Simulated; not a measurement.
Input and command of a calculation (plane waves; scalar-relativistic PAW potentials unless the input names others):

```yaml
crystal:
  lattice:
    - [-2.0438947128, 2.0438947128, 6.610647777]
    - [2.0438947128, -2.0438947128, 6.610647777]
    - [2.0438947128, 2.0438947128, -6.610647777]
  atoms:
    - { symbol: K, position: [0.3551544765, 0.3551544765, 0.0] }
    - { symbol: K, position: [0.6448455235, 0.6448455235, 0.0] }
    - { symbol: Ni, position: [0.0, 0.0, 0.0], spin: 1.83 }
    - { symbol: F, position: [0.5, 0.0, 0.5] }
    - { symbol: F, position: [0.0, 0.5, 0.5] }
    - { symbol: F, position: [0.1531975723, 0.1531975723, 0.0] }
    - { symbol: F, position: [0.8468024277, 0.8468024277, 0.0] }
basis:
  ecutwfc: 420
kpoints:
  mp_grid: { grid: [10, 10, 10] }
hamiltonian:
  xc: pbe
scf:
  occupations: { method: gaussian, width: 0.02 }
  n_extra_bands: 32
output:
  forces: true
  eigenvalues: true
  stress: true
magnetization:
  spin_polarized: true
```

```bash
dft run input.yaml --threads 1 --pin off --max-ram 2560MiB --backend cpu --events-out ev --progress --plain --runs-dir out
```

Abridged log:
```
Basis set: ecut = 420 eV, 2171 PW (Γ), FFT grids on a1+a3, a2+a3, a3, exchange–correlation on 60×60×100 points (8 copies of the dense FFT grid, shifted against one another)
Bands: 64, of which v1, the nominal top of the filled ones, is band 32 counted from 1 (31 counted from 0)
Symmetry: 16 space group operations
k-points: 102 of 1000
SCF iter   1: F=—  HF=-12166.037691 eV  |F-HF|=—  |Δ(HF+E_count)|=         —  Δρ=2.24e-1 (↑1.12e-1 ↓2.24e-1) dr2=8.52e1  dr2_m=6.35e0  M=0.036 μB ∫|m|=0.115 μB  β_m=0.30  ethr=3.10e-3  ⟨swp⟩=6.1  Hψ=60237  notcnv=0  defer=2544
Mixer restart at iter 1: flushing history
spin=Collinear: Kerker preconditioning applied to the charge; magnetization (m = ρ↑ − ρ↓) channel mixes plain (no charge-response kernel on spin).
SCF iter   2: F=—  HF=-12155.863769 eV  |F-HF|=—  |Δ(HF+E_count)|=    1.02e1  Δρ=4.90e-2 (↑3.01e-2 ↓4.90e-2) dr2=5.60e0  dr2_m=5.27e-1  M=0.980 μB ∫|m|=0.988 μB  β_m=0.32  ethr=3.10e-3  ⟨swp⟩=3.7  Hψ=25419  notcnv=0  defer=5280
SCF iter   3: F=—  HF=-12154.725630 eV  |F-HF|=—  |Δ(HF+E_count)|=    1.14e0  Δρ=3.48e-2 (↑3.09e-2 ↓3.48e-2) dr2=2.26e0  dr2_m=6.49e-1  M=1.753 μB ∫|m|=1.766 μB  β_m=0.46  ethr=3.10e-3  ⟨swp⟩=2.2  Hψ=17253  notcnv=0  defer=5331
SCF iter   4: F=—  HF=-12154.337836 eV  |F-HF|=—  |Δ(HF+E_count)|=   3.88e-1  Δρ=3.11e-2 (↑2.72e-2 ↓3.11e-2) dr2=1.00e0  dr2_m=6.72e-1  M=2.000 μB ∫|m|=2.024 μB  β_m=0.73  ethr=3.10e-3  ⟨swp⟩=2.0  Hψ=15287  notcnv=0  defer=5377
SCF iter   5: F=—  HF=-12154.140771 eV  |F-HF|=—  |Δ(HF+E_count)|=   1.97e-1  Δρ=7.73e-3 (↑5.95e-3 ↓7.73e-3) dr2=2.12e-1  dr2_m=1.83e-2  M=2.000 μB ∫|m|=2.047 μB  β_m=0.78  ethr=1.57e-3  ⟨swp⟩=2.9  Hψ=20836  notcnv=0  defer=5325
SCF iter   6: F=—  HF=-12154.112997 eV  |F-HF|=—  |Δ(HF+E_count)|=   2.78e-2  Δρ=4.14e-3 (↑3.86e-3 ↓4.14e-3) dr2=9.83e-2  dr2_m=1.35e-3  M=2.000 μB ∫|m|=2.047 μB  β_m=0.85  ethr=3.31e-4  ⟨swp⟩=2.3  Hψ=15730  notcnv=0  defer=5289
SCF iter   7: F=—  HF=-12154.094383 eV  |F-HF|=—  |Δ(HF+E_count)|=   1.86e-2  Δρ=3.05e-3 (↑2.68e-3 ↓3.05e-3) dr2=2.92e-2  dr2_m=4.35e-3  M=2.000 μB ∫|m|=2.045 μB  β_m=0.82  ethr=1.54e-4  ⟨swp⟩=2.8  Hψ=19549  notcnv=0  defer=5311
spin=Collinear: Resta preconditioning applied to the charge; magnetization (m = ρ↑ − ρ↓) channel mixes plain (no charge-response kernel on spin).
SCF iter   8: F=—  HF=-12154.087023 eV  |F-HF|=—  |Δ(HF+E_count)|=   7.36e-3  Δρ=2.70e-3 (↑1.39e-3 ↓2.70e-3) dr2=4.63e-3  dr2_m=3.01e-3  M=2.000 μB ∫|m|=2.045 μB  β_m=0.91  ethr=4.56e-5  ⟨swp⟩=2.2  Hψ=17342  notcnv=0  defer=5285
SCF iter   9: F=—  HF=-12154.086671 eV  |F-HF|=—  |Δ(HF+E_count)|=   3.52e-4  Δρ=7.98e-4 (↑7.98e-4 ↓6.96e-4) dr2=7.60e-4  dr2_m=3.20e-4  M=2.000 μB ∫|m|=2.046 μB  β_m=0.83  ethr=7.23e-6  ⟨swp⟩=2.2  Hψ=19054  notcnv=0  defer=5292
SCF iter  10: F=—  HF=-12154.086516 eV  |F-HF|=—  |Δ(HF+E_count)|=   1.55e-4  Δρ=5.18e-4 (↑5.18e-4 ↓4.91e-4) dr2=9.51e-5  dr2_m=2.14e-4  M=2.000 μB ∫|m|=2.046 μB  β_m=0.69  ethr=1.19e-6  ⟨swp⟩=2.0  Hψ=18768  notcnv=0  defer=5293
SCF iter  11: F=—  HF=-12154.086492 eV  |F-HF|=—  |Δ(HF+E_count)|=   2.41e-5  Δρ=1.20e-4 (↑1.11e-4 ↓1.20e-4) dr2=1.74e-5  dr2_m=1.04e-5  M=2.000 μB ∫|m|=2.046 μB  β_m=0.82  ethr=1.49e-7  ⟨swp⟩=2.0  Hψ=17999  notcnv=0  defer=5293
SCF iter  12: F=—  HF=-12154.086507 eV  |F-HF|=—  |Δ(HF+E_count)|=   1.47e-5  Δρ=5.45e-5 (↑3.73e-5 ↓5.45e-5) dr2=5.24e-6  dr2_m=2.39e-7  M=2.000 μB ∫|m|=2.046 μB  β_m=0.81  ethr=2.72e-8  ⟨swp⟩=2.0  Hψ=18978  notcnv=0  defer=5293
SCF iter  13: F=—  HF=-12154.086506 eV  |F-HF|=—  |Δ(HF+E_count)|=   1.02e-6  Δρ=9.07e-6 (↑5.84e-6 ↓9.07e-6) dr2=1.66e-7  dr2_m=9.62e-9  M=2.000 μB ∫|m|=2.046 μB  β_m=0.78  ethr=8.18e-9  ⟨swp⟩=2.0  Hψ=19256  notcnv=0  defer=5294
SCF iter  14: F=-12154.086506 eV  HF=-12154.086506 eV  |F-HF|=1.18e-8  |Δ(HF+E_count)|=   9.23e-9  Δρ=3.95e-6 (↑2.41e-6 ↓3.95e-6) dr2=2.82e-8  dr2_m=2.02e-9  M=2.000 μB ∫|m|=2.046 μB  ethr=1.56e-10  ⟨swp⟩=10.8  Hψ=87122  notcnv=0
SCF 1 converged in 14 iterations: F = -12154.086506 eV  dr2 = 2.82e-8
SCF converged after 14 iterations
Magnetization: 2.0000 μB (33.0000 up, 31.0000 down)
Absolute magnetization: 2.0451 μB (∫|ρ↑−ρ↓|, with the PAW one-centre terms)
Spin contamination: 0.0016 ħ² per cell (⟨S²⟩ above its minimum at these occupations)
Per-site moments (μB) at R_I (Å): [(0.00044199, 1.10142941), (0.00044199, 1.10142941), (1.66947140, 0.83550653), (0.07725983, 0.84310656), (0.07725983, 0.84310656), (0.05282738, 0.83550653), (0.05282738, 0.83550653)]
Free energy (F): -12154.086506 eV
Harris-Foulkes:  -12154.086506 eV  (|F-HF|=1.18e-8)
Internal energy: -12154.086506 eV  (E = F + TS)
E sigma→0 (E₀):  -12154.086506 eV
Fermi energy:    5.125388 eV
--- Forces (eV/Å), atoms counted from 1 ---
  atom   1  K      0.00000000     0.00000000     0.00008023
  atom   2  K      0.00000000     0.00000000    -0.00008023
  atom   3  Ni     0.00000000     0.00000000     0.00000000
  atom   4  F      0.00000000     0.00000000     0.00000000
  atom   5  F      0.00000000     0.00000000     0.00000000
  atom   6  F      0.00000000     0.00000000     0.00003967
  atom   7  F      0.00000000     0.00000000    -0.00003967
--- Stress (GPa, compression-positive) ---
        0.003306       0.000000       0.000000
        0.000000       0.003306       0.000000
        0.000000       0.000000       0.000810
  P = ⅓ Tr σ = 0.0025 GPa (0.025 kbar)
```

Apart from outputs and the relaxation, which only the reference makes, the input differs from a reference run on usual settings in scf.n_extra_bands: not typed → 32. The reference, at the same geometry, ended its own course with pressure 0.00 GPa, largest force 0.000 eV/Å, gap on the mesh 0.90 eV. This run converged in 14 SCF iterations with an energy at zero smearing within 0.01 meV/atom of the reference's, pressure 0.00 GPa, largest force 0.000 eV/Å, gap on the mesh 0.90 eV.

Moments start parallel, and another magnetic order may lie lower. No Hubbard U is used, which oxides and halides of open 3d shells often need for their gap.

Time: 2.5 min on 1 thread of Arm Neoverse V2 (shared host), peak memory 1.1 GiB.